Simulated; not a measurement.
**Bands of Cr**

```yaml
crystal:
  lattice:
    - [-1.44195, 1.44195, 1.44195]
    - [1.44195, -1.44195, 1.44195]
    - [1.44195, 1.44195, -1.44195]
  atoms:
    - { symbol: Cr, position: [0.00000, 0.00000, 0.00000] }
```

The geometry is COD entry 5000220, unchecked; take it as a test cell.

These are results of DFT, r2SCAN, all-electron LAPW, scalar-relativistic, not measurements.

Numerical set-up: a Γ-centred 16×16×16 k mesh, Fermi–Dirac smearing of 0.03 eV, basis error target 0.5 meV/atom, spin-polarised from start moments Cr 3 μB (the moments died away, and the run ended non-magnetic).

Points in fractions of the reciprocal vectors of this cell: Γ (0, 0, 0), H (0.5, -0.5, 0.5), N (0, 0, 0.5), P (0.25, 0.25, 0.25). The path joins them by straight lines in the order Γ–H–N–Γ–P–H–P–N; legs that retrace an earlier one aren't tabulated. Energies are in eV from the Fermi level.

(1) Metal or insulator at this level of theory?

(2) Tabulate bands 3 to 10, counted from the lowest band of the run, along the path.

## Answers

(1) No gap opens: metallic or semimetallic.

(2) 
```tsv
k (1/Å)	point	band 3	band 4	band 5	band 6	band 7	band 8	band 9	band 10
0.00	Γ	-44.34	-44.34	-8.26	-0.91	-0.91	-0.91	1.39	1.39
0.44		-44.39	-44.39	-7.40	-0.93	-0.93	-0.62	0.80	1.61
0.87		-44.54	-44.54	-5.24	-0.74	-0.74	-0.71	0.16	2.16
1.31		-44.72	-44.72	-3.54	-2.42	0.06	0.06	1.17	3.71
1.74		-44.87	-44.87	-3.75	-3.68	1.46	1.46	2.04	7.52
2.18	H	-44.93	-44.93	-4.14	-4.14	2.39	2.39	2.39	10.68
2.49		-44.90	-44.88	-3.92	-3.91	1.67	1.84	2.42	9.76
2.79		-44.82	-44.73	-3.48	-3.21	0.22	0.75	2.52	7.82
3.10		-44.72	-44.55	-3.54	-2.09	-1.17	0.38	2.63	5.61
3.41		-44.64	-44.40	-4.15	-2.12	-0.60	0.94	2.73	3.42
3.72	N	-44.61	-44.35	-4.45	-2.45	0.86	1.30	1.72	2.77
4.03		-44.59	-44.35	-4.51	-2.32	-0.13	1.25	1.67	2.33
4.34		-44.52	-44.35	-5.19	-1.96	-1.16	1.07	1.30	1.55
4.64		-44.44	-44.34	-6.63	-1.49	-1.13	0.19	1.00	1.45
4.95		-44.37	-44.34	-7.82	-1.07	-0.95	-0.62	1.22	1.41
5.26	Γ	-44.34	-44.34	-8.26	-0.91	-0.91	-0.91	1.39	1.39
5.64		-44.36	-44.36	-7.61	-1.11	-1.11	-0.40	1.29	1.29
6.01		-44.41	-44.41	-5.88	-1.69	-1.69	1.06	1.28	1.28
6.39		-44.50	-44.50	-3.77	-2.31	-2.31	1.48	1.48	3.30
6.77		-44.62	-44.62	-2.56	-2.56	-2.37	1.69	1.69	6.33
7.15	P	-44.76	-44.76	-2.41	-2.41	-2.41	1.78	1.78	10.19
7.52		-44.88	-44.52	-2.96	-2.14	-2.14	1.67	1.67	8.83
7.90		-44.94	-44.45	-2.69	-2.25	-2.25	1.50	1.50	8.62
8.28		-44.95	-44.60	-2.98	-2.98	-1.16	1.69	1.69	9.29
8.66		-44.94	-44.83	-3.80	-3.80	1.10	2.15	2.15	10.21
9.03	H	-44.93	-44.93	-4.14	-4.14	2.39	2.39	2.39	10.68
10.92	P	-44.76	-44.76	-2.41	-2.41	-2.41	1.78	1.78	10.19
11.14		-44.75	-44.63	-2.64	-2.60	-2.03	1.73	1.78	8.36
11.36		-44.71	-44.52	-3.19	-2.63	-1.44	1.59	1.76	6.60
11.57		-44.66	-44.42	-3.81	-2.57	-0.66	1.45	1.74	4.96
11.79		-44.63	-44.37	-4.28	-2.49	0.26	1.34	1.73	3.54
12.01	N	-44.61	-44.35	-4.45	-2.45	0.86	1.30	1.72	2.77
```

Timing: the run behind this took 34 s (wall time) on one thread (processor not recorded). The program was a development build.
